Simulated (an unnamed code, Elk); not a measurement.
# I: levels along high-symmetry lines

```
CELL_PARAMETERS angstrom
-1.61746 1.61746 4.26481
1.61746 -1.61746 4.26481
1.61746 1.61746 -4.26481
ATOMIC_POSITIONS crystal
I 0.00000 0.00000 0.00000
```

The cell is the one relaxed in the Materials Project (mp-601148), not relaxed further here; entries there can be hypothetical.

No spin–orbit coupling, which matters for the heavy atoms here.

Theory: DFT, PBE, all-electron APW+lo, Dirac cores, scalar-relativistic bands (Elk 11.2.3 with local patches).

Settings: a Γ-centred 14×14×14 k mesh, Fermi–Dirac smearing of 0.0272 eV, R·Kmax = 8 on the mean sphere radius, lmax = 10, no spin polarisation; the unnamed code's LAPW agrees with Elk's plain run of this crystal in finding no gap (where the two part, Elk's levels and gaps are left out).

Points in fractions of the reciprocal vectors of this cell: Γ (0, 0, 0), X (0, 0, 0.5), P (0.25, 0.25, 0.25), N (0, 0.5, 0), M (0.5, 0.5, -0.5), S (0.286, 0.714, -0.286), S0 (-0.286, 0.286, 0.286). The path joins them by straight lines in the order Γ–X–P–N–Γ–M–S–S0–Γ; legs that retrace an earlier one aren't tabulated. Energies are in eV from the Fermi level.

Question: Metal or insulator at this level of theory?

Answer: No gap opens: metallic or semimetallic.

Question: Tabulate bands 6 to 11, counted from the lowest band of the run, along the path.

Answer: 
| k (1/Å) | point | band 6 | band 7 | band 8 | band 9 | band 10 | band 11 |
| --- | --- | --- | --- | --- | --- | --- | --- |
| 0.00 | Γ | -13.80 | -2.34 | 0.77 | 0.77 | 4.20 | 7.38 |
| 0.20 |  | -13.70 | -2.26 | 0.32 | 0.32 | 4.38 | 8.08 |
| 0.39 |  | -13.40 | -2.02 | -0.67 | -0.66 | 4.84 | 9.53 |
| 0.59 |  | -12.94 | -1.72 | -1.72 | -1.67 | 5.52 | 8.55 |
| 0.78 |  | -12.37 | -2.65 | -2.62 | -1.27 | 6.24 | 7.72 |
| 0.98 |  | -11.78 | -3.38 | -3.31 | -0.92 | 5.49 | 7.04 |
| 1.18 |  | -11.31 | -3.85 | -3.73 | -0.69 | 4.39 | 6.64 |
| 1.37 | X | -11.13 | -4.02 | -3.87 | -0.61 | 3.98 | 6.50 |
| 1.50 |  | -11.13 | -4.01 | -3.88 | -0.61 | 4.00 | 6.61 |
| 1.62 |  | -11.13 | -3.98 | -3.91 | -0.61 | 4.04 | 6.92 |
| 1.74 | P | -11.13 | -3.95 | -3.95 | -0.61 | 4.06 | 7.43 |
| 1.94 |  | -11.30 | -4.09 | -3.51 | -0.75 | 4.46 | 6.85 |
| 2.13 |  | -11.68 | -4.44 | -2.35 | -1.07 | 5.58 | 6.03 |
| 2.32 |  | -12.07 | -4.80 | -1.41 | -0.75 | 5.39 | 7.23 |
| 2.52 |  | -12.34 | -5.06 | -1.67 | 0.88 | 5.00 | 9.12 |
| 2.71 | N | -12.44 | -5.15 | -1.76 | 1.69 | 4.87 | 9.45 |
| 2.92 |  | -12.61 | -4.71 | -1.83 | 1.58 | 5.16 | 8.51 |
| 3.13 |  | -13.00 | -3.52 | -2.00 | 1.34 | 5.59 | 7.56 |
| 3.34 |  | -13.41 | -2.21 | -1.83 | 1.06 | 5.09 | 8.06 |
| 3.54 |  | -13.70 | -2.30 | -0.13 | 0.85 | 4.46 | 7.72 |
| 3.75 | Γ | -13.80 | -2.34 | 0.77 | 0.77 | 4.20 | 7.38 |
| 3.94 |  | -13.78 | -2.59 | 0.76 | 0.76 | 4.76 | 7.33 |
| 4.12 |  | -13.74 | -3.12 | 0.72 | 0.72 | 6.19 | 7.22 |
| 4.30 |  | -13.69 | -3.56 | 0.68 | 0.68 | 7.11 | 7.50 |
| 4.49 | M | -13.67 | -3.72 | 0.67 | 0.67 | 7.07 | 7.44 |
| 4.65 |  | -13.60 | -3.64 | -0.02 | 0.73 | 7.31 | 8.16 |
| 4.82 |  | -13.40 | -3.40 | -1.44 | 0.90 | 7.58 | 8.63 |
| 4.99 |  | -13.10 | -3.03 | -2.92 | 1.14 | 7.72 | 7.99 |
| 5.15 |  | -12.77 | -4.14 | -2.58 | 1.41 | 6.71 | 8.50 |
| 5.32 | S | -12.51 | -4.93 | -2.11 | 1.61 | 5.89 | 8.56 |
| 5.52 |  | -12.45 | -5.10 | -1.89 | 1.67 | 5.27 | 8.89 |
| 5.71 |  | -12.44 | -5.15 | -1.76 | 1.69 | 4.87 | 9.45 |
| 5.91 |  | -12.45 | -5.10 | -1.89 | 1.67 | 5.27 | 8.89 |
| 6.11 | S0 | -12.51 | -4.93 | -2.11 | 1.61 | 5.89 | 8.56 |
| 6.29 |  | -12.46 | -5.11 | -1.74 | 1.68 | 5.49 | 7.34 |
| 6.48 |  | -12.69 | -4.50 | -1.65 | 1.56 | 5.82 | 6.25 |
| 6.66 |  | -13.08 | -3.28 | -1.81 | 1.31 | 5.38 | 6.86 |
| 6.85 |  | -13.45 | -2.07 | -1.68 | 1.04 | 4.75 | 8.07 |
| 7.03 |  | -13.71 | -2.27 | -0.06 | 0.84 | 4.35 | 7.71 |
| 7.22 | Γ | -13.80 | -2.34 | 0.77 | 0.77 | 4.20 | 7.38 |

Wall-clock times: unnamed code, 36 s on one thread of Arm Neoverse V2. Some hosts were shared with other jobs. The unnamed code was a development build.
